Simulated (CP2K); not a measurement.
CsH:

```
Cs H
1.0
     4.50851    0.00000    0.00000
     2.25426    3.90449    0.00000
     2.25426    1.30150    3.68119
Cs H
1 1
Direct
  0.00000 0.00000 0.00000
  0.50000 0.50000 0.50000
```

Base run:

| Property | Result |
| --- | --- |
| Program | CP2K 2026.2 |
| Functional | PBEsol |
| Potentials or basis | POTENTIAL_UZH Cs GTH-PBE-q9, H GTH-PBE-q1; TZVP-MOLOPT-PBE-GTH basis |
| Density cutoff | 7483 eV |
| k mesh | 7 × 7 × 7 |
| Occupations | fermi-dirac, width 0.0259 eV |
| Spin | no spin polarisation |

Its results: band gap on the k mesh 2.37 eV, direct.

Problem. The run is repeated on the same cell with these changes: functional from PBEsol to TB-mBJ; density cutoff from 7483 eV to 10885 eV; cutoff of the grids from 550 Ry to 800 Ry. What comes out?

Solution. Band gap on the k mesh 3.00 eV, direct.

Caveats: spin-orbit coupling is left out, which moves the levels of the heavy elements; the mesh misses the band edges, which the band path finds closer together; the basis of atomic orbitals isn't converged, which shifts pressures, moduli and gaps; this is a model potential without an energy functional, so only levels have meaning (some runs).

Wall-clock times with 2 atoms in the input: PBEsol band structure, 20 s; TB-mBJ band structure, 73 s. They ran on one thread of Arm Neoverse V2. Launch command: `OMP_NUM_THREADS=1 cp2k.psmp -i csh_bands.inp -o csh_bands.out`. This isn't a like-for-like benchmark. The hosts were shared with other jobs.
